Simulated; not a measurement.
# Why doesn't this MgO calculation finish?

MgO is taken as a measured crystal structure (space group Fm-3m), 2 atoms in the cell. Source: COD entry 4001314; the sample's temperature and pressure aren't taken into account, and it need not be the stable phase.

Theory: DFT, PBE, PAW, plane waves, scalar-relativistic.

```yaml
crystal:
  lattice:
    - [0.0, 2.10521, 2.10521]
    - [2.10521, 0.0, 2.10521]
    - [2.10521, 2.10521, 0.0]
  atoms:
    - { symbol: Mg, position: [0.0, 0.0, 0.0] }
    - { symbol: O, position: [0.5, 0.5, 0.5] }
hamiltonian:
  xc: pbe
  pseudopotentials: { kind: paw }
basis:
  ecutwfc: 420
kpoints:
  mp_grid: { grid: [8, 8, 8] }
scf:
  occupations: { method: fermi_dirac, width: 0.03 }
  lower_state_search: "off"
  algorithm: density_mixing
  max_iter: 50
  mixing: { algorithm: anderson, ndim: 1, beta: 0.7, preconditioner: none }
output:
  forces: true
  stress: true
```

The starting density is a sum of atomic densities corrected by a trained network, so it is already close to self-consistency.

Gaps of semilocal functionals run low against measured ones.

Launched as:
```sh
dft run input.yaml --threads 2 --pin off --max-ram 5120MiB --backend cpu --events-out ev --progress --plain --runs-dir out
```

Wall time and machine: 1.3 s on 2 threads of Arm Neoverse V1 (shared host), peak memory 0.21 GiB.

```json
{"iteration": "1", "Harris–Foulkes energy + 2495 (eV)": "0.8703", "density residual (eV)": "7.93e-06"}
{"iteration": "2", "Harris–Foulkes energy + 2495 (eV)": "0.8698", "density residual (eV)": "2.24e-05"}
{"iteration": "3", "Harris–Foulkes energy + 2495 (eV)": "0.8698", "density residual (eV)": "1.65e-05"}
{"iteration": "4", "Harris–Foulkes energy + 2495 (eV)": "0.8698", "density residual (eV)": "1.77e-05"}
{"iteration": "5", "Harris–Foulkes energy + 2495 (eV)": "0.8698", "density residual (eV)": "1.92e-05"}
{"iteration": "6", "Harris–Foulkes energy + 2495 (eV)": "0.8698", "density residual (eV)": "2.09e-05"}
{"iteration": "10", "Harris–Foulkes energy + 2495 (eV)": "0.8698", "density residual (eV)": "2.93e-05"}
{"iteration": "14", "Harris–Foulkes energy + 2495 (eV)": "0.8698", "density residual (eV)": "4.12e-05"}
{"iteration": "19", "Harris–Foulkes energy + 2495 (eV)": "0.8698", "density residual (eV)": "6.29e-05"}
{"iteration": "23", "Harris–Foulkes energy + 2495 (eV)": "0.8698", "density residual (eV)": "8.81e-05"}
{"iteration": "28", "Harris–Foulkes energy + 2495 (eV)": "0.8698", "density residual (eV)": "1.34e-04"}
{"iteration": "32", "Harris–Foulkes energy + 2495 (eV)": "0.8697", "density residual (eV)": "1.87e-04"}
{"iteration": "37", "Harris–Foulkes energy + 2495 (eV)": "0.8697", "density residual (eV)": "2.85e-04"}
{"iteration": "41", "Harris–Foulkes energy + 2495 (eV)": "0.8697", "density residual (eV)": "3.98e-04"}
{"iteration": "46", "Harris–Foulkes energy + 2495 (eV)": "0.8696", "density residual (eV)": "6.06e-04"}
{"iteration": "47", "Harris–Foulkes energy + 2495 (eV)": "0.8696", "density residual (eV)": "6.59e-04"}
{"iteration": "48", "Harris–Foulkes energy + 2495 (eV)": "0.8696", "density residual (eV)": "7.16e-04"}
{"iteration": "49", "Harris–Foulkes energy + 2495 (eV)": "0.8696", "density residual (eV)": "7.79e-04"}
{"iteration": "50", "Harris–Foulkes energy + 2495 (eV)": "0.8695", "density residual (eV)": "8.47e-04"}
```

The run ends with: did not converge after 50 iterations: dr2 = 8.47e-4 (threshold 1.00e-7), under the density mixer `anderson` [...]

Task: What is the cause, and what cures it?

Result: The residual grows instead of falling: it starts at 7.9e-06 eV and lies around 4e-04 eV in the last third of the run, so the iteration is unstable (each step overshoots). The setting at fault is “linear mixing, β 0.7, no preconditioner”: with the default settings (MSR1 mixing, preconditioner none) the same cell converges in 6 iterations, with a gap of 4.75 eV on the k-mesh. Simple mixing is stable only while β stays under 2 divided by the largest eigenvalue of the (preconditioned) dielectric matrix; here it overshoots. Changes that cure it: Kerker preconditioner added (5 iterations); β lowered to 0.175 (13 iterations); mixing history raised to 8 (5 iterations).
